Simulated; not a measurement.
## Straining Cd2Hg

These are results of DFT PBE, scalar-relativistic, plane waves, PAW, not measurements. (420 eV cutoff, 10×10×4 k-mesh, Gaussian smearing of 0.10 eV, no spin polarisation)

Starting point, cell and atoms relaxed:

```xyz
6
Lattice="4.0353 0.0000 0.0000 0.0000 4.0353 0.0000 0.0000 0.0000 8.8066" Properties=species:S:1:pos:R:3 pbc="T T T"
Cd    0.0000    0.0000    2.9387
Cd    2.0177    2.0177    1.4646
Cd    2.0177    2.0177    7.3420
Cd    0.0000    0.0000    5.8679
Hg    0.0000    0.0000    0.0000
Hg    2.0177    2.0177    4.4033
```

Deformation: all cell vectors scaled alike, the atoms relaxed, all within the symmetry that the strain leaves. Energies are extrapolated to zero smearing. On this cell's mesh the reference holds a stress of up to 0.32 GPa.

Spin–orbit coupling is left out, which can shift energies with elements as heavy as these.

```csv
strain (%),ΔE (meV/atom),a (Å),b (Å),c (Å)
-4.5,69.7,3.854,3.854,8.410
-3.0,28.2,3.914,3.914,8.542
-1.5,6.3,3.975,3.975,8.675
+0.0,0.0,4.035,4.035,8.807
+1.5,5.7,4.096,4.096,8.939
+3.0,20.7,4.156,4.156,9.071
+4.5,41.9,4.217,4.217,9.203
```

**Question.** What stiffness (1/V) d²E/dε² at zero strain does a cubic fit over all points give?

**Answer.** A cubic fit gives (1/V) d²E/dε² = 370 GPa at zero strain (nine times the bulk modulus at fixed shape).

Wall time of the runs with 6 atoms in the input, where recorded: PBE single point, 23 s; PBE relaxation (6 runs), 28 to 40 s each. They ran on one thread (processor not recorded). This isn't a like-for-like benchmark. The program was a development build.
